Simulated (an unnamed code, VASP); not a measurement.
ZrS in VASP and in the unnamed code

```
Zr S
1.0
     0.00000    2.61246    2.61246
     2.61246    0.00000    2.61246
     2.61246    2.61246    0.00000
Zr S
1 1
Cartesian
  0.0000 0.0000 0.0000
  2.6125 2.6125 2.6125
```

Alike in both runs: functional r2SCAN; k mesh 14 × 14 × 14; occupations gaussian, width 0.1 eV; no spin polarisation.

The unnamed code relaxed the structure, and its values are those at the end. VASP's run is a single point on that final structure, the one shown.

|  | VASP | unnamed code |
| --- | --- | --- |
| version | VASP 6.6.1 | unnamed code |
| potentials or method | VASP PAW PBE potentials, release 64 (Zr_sv, S) | scalar-relativistic, plane waves, PAW |
| plane-wave cutoff (eV) | 520 | 500 |
| valence electrons in the cell | 18 | 18 |

```tsv
	VASP	unnamed code	unnamed code less VASP
gap on the k mesh at the Fermi level (eV)	none	none	-
pressure (GPa)	0.0	0.0	0.00
```

A gap of «none» marks a metal or a gap that the smearing closes.

Caveats: the PAW data sets were made with another functional, which shifts forces and pressure a little (VASP).

Time and hardware:

|  | VASP | unnamed code |
| --- | --- | --- |
| wall time | not given | 15 s |
| run on | 1 core | 2 threads |
| processor | AMD EPYC 9R45 (Zen 5) | AMD EPYC 7R43 (Zen 3) |
| launch command | `mpirun -np 1 vasp_std > vasp.out` | `dft run input.yaml --threads 2 --pin off --max-ram 5120MiB --backend cpu --events-out ev --progress --plain --runs-dir out` |

Each time is that of a single run on a host shared with other jobs, which can slow it. The unnamed code's time covers its whole relaxation, of 4 steps. The unnamed code was a development build. These times show the scale of the cost.
